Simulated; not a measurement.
The system is MnTlCl3.

```
Tl Mn Cl
1.0
     5.06927    0.00000    0.00000
     0.00000    5.06927    0.00000
     0.00000    0.00000    5.06927
Tl Mn Cl
1 1 3
Direct
  0.00000 0.00000 0.00000
  0.50000 0.50000 0.50000
  0.50000 0.00000 0.50000
  0.50000 0.50000 0.00000
  0.00000 0.50000 0.50000
```

The cell comes from a database or a generator and needn't be the stable form of this composition.

Base run:

* Program: an electronic-structure code
* Functional: PBE
* Potentials or basis: built-in PAW
* Cutoff: 420 eV (not typed: the program's choice for these potentials)
* k mesh: 5 × 5 × 5
* Occupations: fermi-dirac, width 0.05 eV
* Spin: collinear spin, ferromagnetic start
* Starting moments: [0.0, 8.0, 0.0, 0.0, 0.0] μB
* Fixed moment: 8 μB

Its results: pressure 2.4 GPa; site moments Tl +0.87; Mn +4.47; Cl +0.42 μB.

**Question.** After a change of settings the same cell gave: pressure -2.7 GPa; site moments Tl +0.01; Mn +0.91; Cl -0.00 μB. Which change was it?
A. fixed moment from 8 μB to 6 μB; moments at the start from [0.0, 8.0, 0.0, 0.0, 0.0] to [0.0, 6.0, 0.0, 0.0, 0.0]
B. fixed moment from 8 μB to 5 μB; moments at the start from [0.0, 8.0, 0.0, 0.0, 0.0] to [0.0, 5.0, 0.0, 0.0, 0.0]
C. fixed moment from 8 μB to 1 μB; moments at the start from [0.0, 8.0, 0.0, 0.0, 0.0] to [0.0, 1.0, 0.0, 0.0, 0.0]

**Answer.** C.

Caveats: the total moment is fixed, so each spin has its own Fermi level; a cell with one magnetic atom can't hold antiferromagnetic order, which such compounds often take; the thresholds are loose for stress.

Time and hardware: 7 timed runs behind this (PBE single point; inputs of 5 atoms) took 3.4 to 31 s of wall time each (median 4.2 s), on 2 threads of Arm Neoverse V2. Launch command: `dft run input.yaml --threads 2 --pin off --max-ram 5632MiB --backend cpu --events-out ev --progress --plain --runs-dir out`. The hosts were shared with other jobs. The program was a development build.
